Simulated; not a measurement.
# CsB3H3: a single-point run

Aim: the field gradients at the nuclei of CsB3H3, from a sound single-point run.

Method: DFT, PBE, plane-wave PAW, default files, scalar-relativistic, frozen cores.

### Step 1. The structure to begin with

The structure is cubic, space group Fm-3m (No. 225). The conventional cell has a = 18.073 Å, b = 18.073 Å, c = 18.073 Å, α = 90.00°, β = 90.00°, γ = 90.00°. B (site symmetry 4mm) is surrounded by 1 H at 2.10 Å. Around H (site symmetry 4mm) lie 1 B at 2.10 Å.

As a file:

```xyz
14
Lattice="0.0000 9.0367 9.0367 9.0367 0.0000 9.0367 9.0367 9.0367 0.0000" Properties=species:S:1:pos:R:3 pbc="T T T"
Cs    4.5183    4.5183    4.5183
Cs   13.5550   13.5550   13.5550
B     2.3025    9.0367    9.0367
B     9.0367    2.3025    9.0367
B    15.7708    9.0367    9.0367
B     9.0367   15.7708    9.0367
B     9.0367    9.0367    2.3025
B     9.0367    9.0367   15.7708
H     4.4009    9.0367    9.0367
H     9.0367    4.4009    9.0367
H    13.6725    9.0367    9.0367
H     9.0367   13.6725    9.0367
H     9.0367    9.0367    4.4009
H     9.0367    9.0367   13.6725
```

### Step 2. The run

input.yaml

```yaml
crystal:
  lattice:
    - [0.0, 9.03667021, 9.03667021]
    - [9.03667021, 0.0, 9.03667021]
    - [9.03667021, 9.03667021, 0.0]
  atoms:
    - { symbol: Cs, position: [0.25, 0.25, 0.25] }
    - { symbol: Cs, position: [0.75, 0.75, 0.75] }
    - { symbol: B, position: [0.8726, 0.1274, 0.1274] }
    - { symbol: B, position: [0.1274, 0.8726, 0.1274] }
    - { symbol: B, position: [0.1274, 0.8726, 0.8726] }
    - { symbol: B, position: [0.8726, 0.1274, 0.8726] }
    - { symbol: B, position: [0.1274, 0.1274, 0.8726] }
    - { symbol: B, position: [0.8726, 0.8726, 0.1274] }
    - { symbol: H, position: [0.7565, 0.2435, 0.2435] }
    - { symbol: H, position: [0.2435, 0.7565, 0.2435] }
    - { symbol: H, position: [0.2435, 0.7565, 0.7565] }
    - { symbol: H, position: [0.7565, 0.2435, 0.7565] }
    - { symbol: H, position: [0.2435, 0.2435, 0.7565] }
    - { symbol: H, position: [0.7565, 0.7565, 0.2435] }
kpoints:
  mp_grid: { grid: [6, 6, 6] }
scf:
  occupations: { method: fermi_dirac, width: 0.05 }
  max_iter: 100
hamiltonian:
  xc: pbe
  pseudopotentials: { kind: paw, frozen_core: stored }
output:
  forces: true
  stress: true
  populations: true
  efg:
    quadrupole_moments_barn: { Cs: -0.00343, B: 0.04059, H: 0.00285783 }
```

The run is started by

```bash
> dft run input.yaml --threads 1 --pin off --max-ram 3072MiB --backend cpu --events-out ev --progress --plain --runs-dir out
```

**Question.** How will this run end, and is anything wrong with its input?

This run ends as converged, with warnings (gradients without spin orbit). That alone doesn't make the input a sound one.

Lengths in bohr were typed where ångström are read, so every distance is 1.89 times too long and the bonds are broken. The shortest distance in the input is 2.10 Å, between atoms 3 (B) and 9 (H).

Remedy: divide the lengths by 1.8897.

Cost: of two timed runs behind this (inputs of 14 atoms), the shorter needed 7 s of wall time and the longer 79 s, on one thread of Intel Xeon Platinum 8375C (Ice Lake). The hosts were shared, and the program was a development build.
